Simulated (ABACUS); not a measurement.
# PtS (P4_2/mmc) in ABACUS: single point with PBEsol

Aim: the single point of PtS with PBEsol.

Everything below comes from runs of ABACUS 3.10.1. Logs are shortened: lines on timing, memory, paths and dates and some standing lists are left out, and cuts for length are marked.

## Step 1: The crystal as given

The structure is tetragonal, space group P4_2/mmc (No. 131). The conventional cell has a = 3.494 Å, b = 3.494 Å, c = 6.116 Å, α = 90.00°, β = 90.00°, γ = 90.00°. Around Pt (site symmetry mmm) lie 4 S at 2.32 Å. Around S (site symmetry -4m2) lie 4 Pt at 2.32 Å.

The cell comes from a database or a generator and needn't be the stable form of this composition.

## Step 2: Single point, PBEsol

Input file INPUT:

```
INPUT_PARAMETERS
suffix              PtS
calculation         scf
basis_type          pw
pseudo_dir          ./
latname             st
symmetry            1
dft_functional      pbesol
ecutwfc             84
pseudo_rcut         7
nspin               1
nbands              35
ks_solver           dav
smearing_method     fd
smearing_sigma      0.00367493
scf_thr             1e-08
scf_nmax            100
mixing_type         broyden
mixing_beta         0.7
cal_force           1
cal_stress          1
out_chg             1
out_pot             2
out_elf             1
```

Input file STRU:

```
ATOMIC_SPECIES
Pt 195.0840 Pt_ONCV_PBE-1.2.upf
S 32.0600 S_ONCV_PBE-1.2.upf

LATTICE_CONSTANT
6.6035756227

LATTICE_PARAMETERS
1.7502821214

ATOMIC_POSITIONS
Direct

Pt
0.0
2
0.0000000000 0.5000000000 0.0000000000 1 1 1
0.5000000000 0.0000000000 0.5000000000 1 1 1

S
0.0
2
0.0000000000 0.0000000000 0.2500000000 1 1 1
0.0000000000 0.0000000000 0.7500000000 1 1 1
```

Input file KPT:

```
K_POINTS
0
Gamma
6 6 4 0 0 0
```

Potentials or basis: SG15 ONCV 1.2 PBE, plane waves.

Command:

```
$ OMP_NUM_THREADS=1 mpirun -np 4 abacus > log
```

running log:

```text
ABACUS v3.10.1

               Atomic-orbital Based Ab-initio Computation at UStc

 ------------------------------------------------------------------------------------

 READING GENERAL INFORMATION
                           global_out_dir = OUT.PtS/
                           global_in_card = INPUT
                               pseudo_dir = ./
                              orbital_dir =
                                    DSIZE = 4
                                    GSIZE = 1

 READING UNITCELL INFORMATION
                                    ntype = 2
                  lattice constant (Bohr) = 6.60358
              lattice constant (Angstrom) = 3.49446

 READING ATOM TYPE 1
                               atom label = Pt
                      L=0, number of zeta = 1
                      L=1, number of zeta = 1
                      L=2, number of zeta = 1
             number of atom for this type = 2

 READING ATOM TYPE 2
                               atom label = S
                      L=0, number of zeta = 1
                      L=1, number of zeta = 1
                      L=2, number of zeta = 1
             number of atom for this type = 2

                        TOTAL ATOM NUMBER = 4
DIRECT COORDINATES
    atom                   x                   y                   z     mag                  vx                  vy                  vz
taud_Pt1            0.0000000000        0.5000000000        0.0000000000  0.0000        0.0000000000        0.0000000000        0.0000000000
taud_Pt2            0.5000000000        0.0000000000        0.5000000000  0.0000        0.0000000000        0.0000000000        0.0000000000
taud_S1            0.0000000000        0.0000000000        0.2500000000  0.0000        0.0000000000        0.0000000000        0.0000000000
taud_S2            0.0000000000        0.0000000000        0.7500000000  0.0000        0.0000000000        0.0000000000        0.0000000000

                          Volume (Bohr^3) = 504.017
                             Volume (A^3) = 74.6876

 Lattice vectors: (Cartesian coordinate: in unit of a_0)
                   +1                  +0                  +0
                   +0                  +1                  +0
                   +0                  +0            +1.75028
 Reciprocal vectors: (Cartesian coordinate: in unit of 2 pi/a_0)
                   +1                  -0                  +0
                   -0                  +1                  -0
                   +0                  -0           +0.571336
 The esolver type has been set to : ksdft_pw

                PAO radial cut off (Bohr) = 7

 Read in pseudopotential file is Pt_ONCV_PBE-1.2.upf
                     pseudopotential type = NC
          exchange-correlation functional = PBE
                 nonlocal core correction = 0
                        valence electrons = 18
                                     lmax = 3
                           number of zeta = 0
                     number of projectors = 8
                           L of projector = 0
                           L of projector = 0
                           L of projector = 1
                           L of projector = 1
                           L of projector = 2
                           L of projector = 2
                           L of projector = 3
                           L of projector = 3
 XC functional updated to : pbesol
          exchange-correlation functional = PBESOL
                PAO radial cut off (Bohr) = 7

 Read in pseudopotential file is S_ONCV_PBE-1.2.upf
                     pseudopotential type = NC
          exchange-correlation functional = PBE
                 nonlocal core correction = 0
                        valence electrons = 6
                                     lmax = 1
                           number of zeta = 0
                     number of projectors = 4
                           L of projector = 0
                           L of projector = 0
                           L of projector = 1
                           L of projector = 1
 XC functional updated to : pbesol
          exchange-correlation functional = PBESOL
     initial pseudo atomic orbital number = 0

 SETUP THE ELECTRONS NUMBER
            electron number of element Pt = 18
      total electron number of element Pt = 36
             electron number of element S = 6
       total electron number of element S = 12
            AUTOSET number of electrons:  = 48
                           occupied bands = 24
                                   NBANDS = 35
                                   NLOCAL = 36

%%%%%%%%%%%%%%%%%%%%%%%%%%%%%%%%%%%%%%%%%%%%%%%%%%%%%%%%%%%%%%%%%%%%%%%%%%%%%%%%%%%%%%%%%%%%%%%%%%%%%%%%%%
 Warning: the number of valence electrons in pseudopotential > 10 for Pt: [Xe] 4f14 5d9 6s1
 Pseudopotentials with additional electrons can yield (more) accurate outcomes, but may be less efficient.
 If you're confident that your chosen pseudopotential is appropriate, you can safely ignore this warning.
%%%%%%%%%%%%%%%%%%%%%%%%%%%%%%%%%%%%%%%%%%%%%%%%%%%%%%%%%%%%%%%%%%%%%%%%%%%%%%%%%%%%%%%%%%%%%%%%%%%%%%%%%%

 SETUP THE PLANE WAVE BASIS
 energy cutoff for charge/potential (unit:Ry) = 336
            fft grid for charge/potential = [ 40, 40, 72 ]
                        fft grid division = [ 1, 1, 1 ]
        big fft grid for charge/potential = [ 40, 40, 72 ]
                                     nbxx = 28800
                                     nrxx = 28800

 SETUP PLANE WAVES FOR CHARGE/POTENTIAL
                    number of plane waves = 52355
                         number of sticks = 1177

 PARALLEL PW FOR CHARGE/POTENTIAL
     PROC   COLUMNS(POT)             PW
        1            294          13090
        2            294          13088
        3            294          13088
        4            295          13089
 --------------- sum -------------------
        4           1177          52355
                            number of |g| = 2864
                                  max |g| = 371.005
                                  min |g| = 1

----------- Double Check Mixing Parameters Begin ------------
mixing_type: broyden
mixing_beta: 0.7
mixing_gg0: 1
mixing_gg0_min: 0.1
mixing_ndim: 8
----------- Double Check Mixing Parameters End ------------

 LATTICE VECTORS: (CARTESIAN COORDINATE: IN UNIT OF A0)
                   +1                  +0                  +0
                   +0                  +1                  +0
                   +0                  +0            +1.75028
                       right hand lattice = 1
                                   NORM_A = 1
                                   NORM_B = 1
                                   NORM_C = 1.75028
                           ALPHA (DEGREE) = 90
                           BETA  (DEGREE) = 90
                           GAMMA (DEGREE) = 90

 The lattice vectors have been changed (STRU_SIMPLE.cif)

(for optimal symmetric configuration:)
                             BRAVAIS TYPE = 5
                     BRAVAIS LATTICE NAME = 05. Tetrogonal P (simple)
                                    ibrav = 5
                                    IBRAV = 5
                                  BRAVAIS = SIMPLE TETROGONAL CELL
                       LATTICE CONSTANT A = 1
                                C/A RATIO = 1.75028
Original cell was already a primitive cell.
                        ROTATION MATRICES = 16
              PURE POINT GROUP OPERATIONS = 8
                   SPACE GROUP OPERATIONS = 16
                                       C2 = 3
                                       C3 = 0
                                       C4 = 0
                                       C6 = 0
                                       S1 = 3
                                       S3 = 0
                                       S4 = 0
                                       S6 = 0
                              POINT GROUP = D_2h
               POINT GROUP IN SPACE GROUP = D_4h

 SETUP K-POINTS
                                    nspin = 1
                   Input type of k points = Monkhorst-Pack(Gamma)
                                   nkstot = 144
                       right hand lattice = 1
(for reciprocal lattice: )
                             BRAVAIS TYPE = 5
                     BRAVAIS LATTICE NAME = 05. Tetrogonal P (simple)
                                    ibrav = 5
                       right hand lattice = 1
(for k-lattice: )
                             BRAVAIS TYPE = 5
                     BRAVAIS LATTICE NAME = 05. Tetrogonal P (simple)
                                    ibrav = 5
                       right hand lattice = 1
                        ROTATION MATRICES = 16
                               nkstot_ibz = 30
K-POINTS REDUCTION ACCORDING TO SYMMETRY
     IBZ    DIRECT_X    DIRECT_Y    DIRECT_Z  WEIGHT  ibz2bz
       1  0.00000000  0.00000000  0.00000000  0.0069       0
       2  0.16666667  0.00000000  0.00000000  0.0278       1
       3  0.33333333  0.00000000  0.00000000  0.0278       2
       4  0.50000000  0.00000000  0.00000000  0.0139       3
       5  0.16666667  0.16666667  0.00000000  0.0278       7
       6  0.33333333  0.16666667  0.00000000  0.0556       8
[... 22 lines left out ...]
      29  0.50000000  0.33333333  0.50000000  0.0278      87
      30  0.50000000  0.50000000  0.50000000  0.0069      93

                               nkstot now = 30
[... K-POINTS DIRECT COORDINATES: 30 rows ...]

           k-point number in this process = 30
       minimum distributed K point number = 30
[... stars of the k points ...]

[... K-POINTS CARTESIAN COORDINATES: 30 rows ...]

[... K-POINTS DIRECT COORDINATES: 30 rows ...]

 SETUP PLANE WAVES FOR WAVE FUNCTIONS
     energy cutoff for wavefunc (unit:Ry) = 84
              fft grid for wave functions = [ 40, 40, 72 ]
                    number of plane waves = 8249
                         number of sticks = 341

 PARALLEL PW FOR WAVE FUNCTIONS
     PROC   COLUMNS(POT)             PW
        1             85           2061
        2             85           2061
        3             86           2066
        4             85           2061
 --------------- sum -------------------
        4            341           8249

 SETUP NONLOCAL PSEUDOPOTENTIALS IN PLANE WAVE BASIS
 Pt non-local projectors:
 projector 1 L=0
 projector 2 L=0
 projector 3 L=1
 projector 4 L=1
 projector 5 L=2
 projector 6 L=2
 projector 7 L=3
 projector 8 L=3
 S non-local projectors:
 projector 1 L=0
 projector 2 L=0
 projector 3 L=1
 projector 4 L=1
      TOTAL NUMBER OF NONLOCAL PROJECTORS = 80

 Init Non-Local PseudoPotential table :
 Init Non-Local-Pseudopotential done.

                                     npwx = 1643

 -------------------------------------------
 SELF-CONSISTENT
 -------------------------------------------
                                 init_chg = atomic

 PW ALGORITHM --------------- ION=   1  ELEC=   1--------------------------------
 Notice: Threshold on eigenvalues was too large.
 hsover_error=0.48 > DRHO=0.0781372
 Origin diag ethr = 0.01
 New diag ethr = 0.000162786

 Density error is 0.0724674190533
                          Error Threshold = 0.000162785912058
----------------------------------------------------------
     Energy           Rydberg                 eV
----------------------------------------------------------
 E_KohnSham     -525.8140813859      -7154.0675954843
 E_Harris       -524.4262970938      -7135.1858215170
 E_Fermi        0.8997225121         12.2413527837
----------------------------------------------------------
[... 63 lines left out ...]
 Density error is 3.01267892363e-09
                          Error Threshold = 2.49034273116e-10
----------------------------------------------------------
     Energy           Rydberg                 eV
----------------------------------------------------------
 E_KohnSham     -525.8204885479      -7154.1547693951
 E_KS(sigma->0) -525.8204775405      -7154.1546196320
 E_Harris       -525.8198851300      -7154.1465594737
 E_band         -43.4946812830       -591.7754981421
 E_one_elec     -241.4303766143      -3284.8287922410
 E_Hartree      135.0174875357       1837.0071601299
 E_xc           -55.0338659081       -748.7741593177
 E_Ewald        -364.3737115465      -4957.5586784401
 E_entropy(-TS) -0.0000220148        -0.0002995262
 E_descf        0.0000000000         0.0000000000
 E_exx          0.0000000000         0.0000000000
 E_Fermi        0.9145373125         12.4429184831
----------------------------------------------------------

 charge density convergence is achieved
 final etot is -7154.1547694 eV
 EFERMI = 12.442918483 eV
The vacuum level is 11.384173513 eV

 STATE ENERGY(eV) AND OCCUPATIONS    NSPIN == 1
 1/30 kpoint (Cartesian) = 0.0000 0.0000 0.0000 (1643 pws)
       1       -86.1500      0.0138889
       2       -86.1499      0.0138889
       3       -40.5155      0.0138889
       4       -40.5155      0.0138889
       5       -40.4331      0.0138889
       6       -40.4234      0.0138889
[... 212 lines left out ...]
      34        22.3391    1.22640e-87
      35        24.1762        0.00000

[... levels at 24 further k points ...]

------------------------------------------------------------------------------------------
 TOTAL-FORCE (eV/Angstrom)
------------------------------------------------------------------------------------------
                       Pt1         0.0000000000         0.0000000000         0.0000000000
                       Pt2         0.0000000000         0.0000000000         0.0000000000
                        S1         0.0000000000         0.0000000000         0.0000000000
                        S2         0.0000000000         0.0000000000         0.0000000000
------------------------------------------------------------------------------------------

----------------------------------------------------------------
 TOTAL-STRESS (KBAR)
----------------------------------------------------------------
       -16.2123929469         0.0000000000         0.0000000000
         0.0000000000       -16.2123929469         0.0000000000
         0.0000000000         0.0000000000       -27.7849973893
----------------------------------------------------------------
 TOTAL-PRESSURE: -20.069928 KBAR

 --------------------------------------------
 !FINAL_ETOT_IS -7154.1547693951497422 eV
 --------------------------------------------
```

Wall time 24 s (4 MPI ranks of Intel Xeon 6975P-C (Granite Rapids), shared host); peak memory 0.4 GiB.

Results:

```
Free energy            : -7154.1548 eV
Pressure               : -2.0 GPa
Band gap on the k mesh : 0.41 eV, direct
```

Stress tensor (GPa, compression positive):
```
-1.62  0.00  0.00
 0.00 -1.62  0.00
 0.00  0.00 -2.78
```

Levels at points of the mesh, in eV from the valence-band top:
```tsv
k point	band 21	band 22	band 23	band 24	band 25	band 26	band 27	band 28
(0.00, 0.00, 0.00)	-2.12	-1.93	-1.81	-1.48	3.44	3.44	3.51	5.07
(0.50, 0.00, 0.00)	-2.09	-0.94	-0.43	-0.34	1.24	2.64	2.78	4.87
(0.50, 0.50, 0.00)	-2.32	-1.88	0.00	0.00	0.41	1.19	4.25	5.76
(0.00, 0.00, 0.50)	-1.97	-1.97	-0.32	-0.32	1.48	1.48	5.57	5.57
(0.50, 0.00, 0.50)	-2.03	-1.86	-1.83	-0.52	2.07	3.49	3.71	5.56
(0.50, 0.50, 0.50)	-1.12	-1.12	-0.20	-0.20	1.66	1.66	3.24	3.24
```

Caveat: the potentials were made for another functional, which shifts forces and pressure; spin-orbit coupling is left out, which moves the levels of the heavy elements. A k mesh can miss the band edges.
